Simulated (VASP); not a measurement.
HfSeS: single point with r2SCAN

The system is HfSeS.

```
Hf Se S
1.0
     3.70204    0.00000    0.00000
    -1.85102    3.20606    0.00000
     0.00000    0.00000    6.28316
Hf Se S
1 1 1
Direct
  0.66667 0.33333 0.98812
  0.00000 0.00000 0.24248
  0.33333 0.66667 0.76939
```

The cell comes from a database or a generator and needn't be the stable form of this composition.

```json
{
 "Program": "VASP 6.6.1",
 "Task": "single point",
 "Functional": "r2SCAN",
 "Potentials or basis": "VASP PAW PBE potentials, release 64 (Hf_pv, Se, S)",
 "Cutoff": "520 eV",
 "k mesh": "6 × 6 × 4",
 "Occupations": "gaussian, width 0.1 eV",
 "Spin": "no spin polarisation",
 "Dipole correction": "no",
 "Further INCAR settings": "ALGO = Normal; EDIFF = 1e-06; NBANDS = 18"
}
```

| Quantity | Value |
| --- | --- |
| Pressure | 0.1 GPa |
| Largest force | 0.013 eV/Å |
| Band gap on the k mesh | 1.12 eV, indirect (least direct gap 1.96 eV) |

Forces in eV/Å, atoms in the order of the input:
```
Hf   0.000  0.000  0.010
Se   0.000  0.000  0.002
S    0.000  0.000 -0.013
```

Stress tensor (GPa, compression positive):
```
0.18 0.00 0.00
0.00 0.18 0.00
0.00 0.00 0.08
```

Levels at points of the mesh, in eV from the valence-band top:
| k point | band 7 | band 8 | band 9 | band 10 | band 11 | band 12 | band 13 | band 14 | band 15 | band 16 |
| --- | --- | --- | --- | --- | --- | --- | --- | --- | --- | --- |
| (0.00, 0.00, 0.00) | -3.04 | -3.04 | -0.32 | 0.00 | 0.00 | 1.96 | 1.96 | 2.59 | 5.42 | 5.50 |
| (0.50, 0.00, 0.00) | -3.26 | -2.81 | -2.70 | -2.00 | -1.30 | 1.26 | 3.89 | 3.96 | 6.01 | 6.26 |
| (0.00, 0.00, 0.50) | -3.02 | -3.02 | -1.87 | -0.08 | -0.08 | 1.94 | 1.94 | 2.88 | 5.79 | 5.79 |
| (0.50, 0.00, 0.50) | -3.69 | -2.89 | -2.57 | -1.23 | -1.16 | 1.12 | 3.89 | 3.98 | 5.80 | 5.85 |

Wall time 78 s on 1 thread of Intel(R) Xeon(R) Platinum 8488C (Sapphire Rapids), on a shared host, peak memory 0.21 GiB.

Caveat: the PAW data sets were made with another functional, which shifts forces and pressure a little; spin-orbit coupling is left out, which moves the levels of the heavy elements. A k mesh can miss the band edges.
